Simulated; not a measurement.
Crystal: NbB2.

```
Nb B
1.0
     3.08600    0.00000    0.00000
    -1.54300    2.67255    0.00000
     0.00000    0.00000    3.30600
Nb B
1 2
Direct
  0.00000 0.00000 0.00000
  0.66667 0.33333 0.50000
  0.33333 0.66667 0.50000
```

```yaml
Program: an electronic-structure code
Task: relaxation of cell and atoms
Functional: RPBE
Dispersion: D4
Potentials_or_basis: built-in PAW
Cutoff: "420 eV (not typed: the program's choice for these potentials)"
k_mesh: 10 × 10 × 8
Occupations: fermi-dirac, width 0.05 eV
Spin: no spin polarisation
```

At the start: volume 9.09 Å³/atom.

Q: Where does the relaxation end?

A: It ends after 5 steps and the volume is 8.91 Å³/atom (-2.0 %); space group P6/mmm (No. 191, to 0.05 Å).

Step by step:
| step | energy change (eV) | largest force (eV/Å) | volume (Å³) |
| --- | --- | --- | --- |
| 1 | 0.0000 | 0.0000 | 27.27 |
| 2 | -0.0130 | 0.0000 | 26.58 |
| 3 | -0.0141 | 0.0000 | 26.73 |
| 4 | -0.0141 | 0.0000 | 26.72 |
| 5 | -0.0135 | 0.0000 | 26.72 |

Final structure:
```
Nb B
1.0
     3.07990    0.00000    0.00000
    -1.53995    2.66727    0.00000
     0.00000    0.00000    3.25212
Nb B
1 2
Direct
  0.00000 0.00000 0.00000
  0.66667 0.33333 0.50000
  0.33333 0.66667 0.50000
```

Caveat: the plane-wave basis is chosen anew once the cell has moved, so the energies of steps on either side of that aren't comparable; the PAW data sets come from PBE, with cores solved anew for the run's functional, which leaves a small shift of forces and pressure.

Run time: the RPBE+D4 cell relaxation behind this (3 atoms in its input) took 2.1 s of wall time on 2 threads of AMD EPYC 9R45 (Zen 5), with a peak memory of 0.37 GiB. Command: `dft run input.yaml --threads 2 --pin off --max-ram 5632MiB --backend cpu --events-out ev --progress --plain --runs-dir out`. The host was shared, so the time is rough. The program was a development build.
